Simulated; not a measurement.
## SiB6 polymorphs, one row open

Theory: DFT PBE, scalar-relativistic, plane waves, PAW. All cells share a 420 eV cutoff and Γ-centred k meshes spaced about 0.3 Å⁻¹ or finer (0.25 for metals, 2π included). No spin polarisation.

All energies are static (0 K, no zero-point motion). Rows are sorted by volume; energies count from the lowest form computed. Coordination counts B atoms around Si (those within 1.25 times the shortest such distance or 1.15 times the sum of covalent radii; the shortest distance is added where it is long for a bond).

| row | form | source | atoms | coordination | V (Å³/atom) | gap on mesh (eV) | ΔE (meV/atom) |
| --- | --- | --- | --- | --- | --- | --- | --- |
| 1 | Cmmm | invented | 7 | Si 8 | 8.2 | 0 | 41 |
| 2 | P6/mmm | invented | 7 | Si 12 | 8.5 | 0 | 150 |
| 3 | Cmmm | invented | 7 | Si 10 | 8.7 | 0 | 160 |
| 4 | P6/mmm | invented | 7 | Si 12 | 9.3 | 0 | ? |
| 5 | Pm-3m | invented | 7 | Si 24 from 3.0 Å | 10.1 | 0.06 | 0 |

The cell of row 4:

```
CELL_PARAMETERS angstrom
3.38457 0.00000 0.00000
-1.69228 2.93112 0.00000
0.00000 0.00000 6.57195
ATOMIC_POSITIONS crystal
Si 0.00000 0.00000 0.00000
B 0.50000 0.00000 0.23522
B 0.00000 0.50000 0.23522
B 0.50000 0.50000 0.23522
B 0.00000 0.50000 0.76478
B 0.50000 0.00000 0.76478
B 0.50000 0.50000 0.76478
```

Task: How far above the lowest form does the open row lie?

Result: 97 meV/atom, which puts it above row 1 and below row 2. Counting B atoms around Si, row 4 has Si 12 and the lowest form (row 5) has Si 24 from 3.0 Å. Row 4 holds B–B nets (shortest 1.69 Å); the lowest form (row 5) holds B–B bonds in all directions (shortest 1.65 Å).

The Pm-3m cell has the structure into which a cell as deposited in COD relaxes.

Weakly bound directions are ill-defined at this level, which has no dispersion term (P6/mmm at 9.3 Å³/atom), and this can change margins and order among such cells. Cells relaxed within their symmetry can be saddle points. Some candidate types were left out of the draw beforehand, so a known form may be missing.

Time and hardware: 14 of the runs behind this (inputs of 7 atoms; 1 unconverged or failed) lasted 8.3 to 64 s of wall time each (median 22 s), on one thread of Intel Xeon at 2.7 GHz. Launch command: `dft run input.yaml --threads 1 --pin off --max-ram 2560MiB --backend cpu --events-out ev --progress --plain --runs-dir out`. The hosts were shared with other jobs. The program was a development build.
